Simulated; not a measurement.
A (100) slab of NbRu (Pm-3m (No. 221)), 9 planes, outer planes Ru (top) and Ru (bottom), with 9 atoms (Nb4Ru5) in a surface cell of A = 10.070 Å², as cut from the bulk:

```yaml
crystal:
  lattice:
    - [3.17332, 0.00000, 0.00000]
    - [0.00000, 3.17332, 0.00000]
    - [0.00000, 0.00000, 27.69327]
  atoms:
    - { symbol: Ru, position: [0.50000, 0.50000, 0.27082] }
    - { symbol: Nb, position: [0.00000, 0.00000, 0.32812] }
    - { symbol: Ru, position: [0.50000, 0.50000, 0.38541] }
    - { symbol: Nb, position: [0.00000, 0.00000, 0.44271] }
    - { symbol: Ru, position: [0.50000, 0.50000, 0.50000] }
    - { symbol: Nb, position: [0.00000, 0.00000, 0.55729] }
    - { symbol: Ru, position: [0.50000, 0.50000, 0.61459] }
    - { symbol: Nb, position: [0.00000, 0.00000, 0.67188] }
    - { symbol: Ru, position: [0.50000, 0.50000, 0.72918] }
```

The calculation used DFT PBE, scalar-relativistic, plane waves, PAW. Plane waves to 420 eV, a k mesh through Γ of 11×11×1 on the computed 9-atom cell and Gaussian smearing (0.10 eV); no spin polarisation.

The relaxed slab holds 4 formula units of NbRu and 1 further Ru. Against those formula units in the bulk and the further Ru in its standard state it lies 2.158 eV higher. The formation energy of NbRu from the standard states is -0.333 eV a formula unit (uncorrected, no zero-point or thermal terms).

**Question.** Over what range can the chemical potential of Ru vary, and what is the surface energy at both ends?

**Answer.** In contact with the bulk, μ(Ru) + μ(Nb) is fixed. With Δμ counted from the standard states, Δμ(Ru) ≤ 0 keeps elemental Ru from forming, and Δμ(Nb) ≤ 0 requires Δμ(Ru) ≥ ΔH = -0.333 eV. Other compounds of Ru and Nb can narrow this range. Then γ, the mean of both faces, = [2.158 eV − 1.00·Δμ(Ru)]/(2A). At the Ru-rich end (Δμ = 0): 2.158/(2 × 10.070) × 16.02 = 1.72 J/m². At the Ru-poor end: (2.158 + 0.333)/(2 × 10.070) × 16.02 = 1.98 J/m².

**Question.** How does its energy depend on growth conditions?

**Answer.** It carries an excess of Ru, so its energy falls by 0.80 J/m² for each eV that μ(Ru) rises: Ru-rich conditions lower it; whether it appears depends on the other terminations.

Run times: 6 of the runs behind this took 1.5 s to 5.8 min of wall time each (median 13 s), on 1 to 4 threads of Arm Neoverse V1 (where recorded). For example: PBE cell relaxation (2 atoms), 22 s on one thread; PBE single point (2 runs, 2 to 9 atoms), 1.5 to 63 s each on one thread; PBE relaxation (9 atoms), 5.8 min on one thread. Launch command of the longest: `dft run input.yaml --threads 1 --pin off --max-ram 3072MiB --backend cpu --events-out ev --progress --plain --runs-dir out`. The times give a sense of scale, and aren't a controlled comparison. Some hosts were shared with other jobs. The program was a development build.
